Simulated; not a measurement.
## A run on Li6TeO6

```yaml
crystal:
  lattice:
    - [2.9097331035, 1.6799351906, 4.5713405464]
    - [-2.9097331035, 1.6799351906, 4.5713405464]
    - [0.0, -3.3598703812, 4.5713405464]
  atoms:
    - { symbol: LIx, position: [0.716994, 0.078803, 0.514812] }
    - { symbol: Li, position: [0.921197, 0.485188, 0.283006] }
    - { symbol: Li, position: [0.485188, 0.283006, 0.921197] }
    - { symbol: Li, position: [0.514812, 0.716994, 0.078803] }
    - { symbol: Li, position: [0.078803, 0.514812, 0.716994] }
    - { symbol: Li, position: [0.283006, 0.921197, 0.485188] }
    - { symbol: Te, position: [0.0, 0.0, 0.0] }
    - { symbol: O, position: [0.896875, 0.202382, 0.653023] }
    - { symbol: O, position: [0.797618, 0.346977, 0.103125] }
    - { symbol: O, position: [0.346977, 0.103125, 0.797618] }
    - { symbol: O, position: [0.653023, 0.896875, 0.202382] }
    - { symbol: O, position: [0.202382, 0.653023, 0.896875] }
    - { symbol: O, position: [0.103125, 0.797618, 0.346977] }
kpoints:
  mp_grid: { grid: [5, 5, 5] }
scf:
  occupations: { method: fermi_dirac, width: 0.02 }
  max_iter: 60
hamiltonian:
  xc: pbe
  pseudopotentials: { kind: paw }
output:
  forces: true
  stress: true
  populations: true
  efg:
    quadrupole_moments_barn: { Li: -0.0401, O: -0.02558 }
    contact_densities: true
```

```sh
dft run input.yaml --threads 1 --pin off --max-ram 2560MiB --backend cpu --events-out ev --progress --plain --runs-dir out
```

Problem. Does this calculation finish, and if not, why?

Solution. The program refused the input. The input holds an unknown element. The program says:

```
Error: YAML parse error: error: line 7 column 17: `LIx` is not an element symbol (H … Og, case-exact)
 --> <input>:7:17
  |
5 |     - [0.0, -3.3598703812, 4.5713405464]
6 |   atoms:
7 |     - { symbol: LIx, position: [0.716994, 0.078803, 0.514812] }
  |                 ^ `LIx` is not an element symbol (H … Og, case-exact)
8 |     - { symbol: Li, position: [0.921197, 0.485188, 0.283006] }
9 |     - { symbol: Li, position: [0.485188, 0.283006, 0.921197] }
  |
```

Against a sound input the change was `crystal.atoms[0].symbol`: Li → LIx; `scf.max_iter`: not typed → 60.

With the sound settings the run converges and gives V_zz (10²¹ V/m²) Li -0.18 (η 0.65), Te 0.65 (η 0.00), O 10.99 (η 0.18). Without spin–orbit coupling the gradients at and beside Te can be off by some per cent, at some sites by more. With these PAW files V_zz is typically within 2 to 3 % of all-electron values, but misses above 10 % occur on Li.
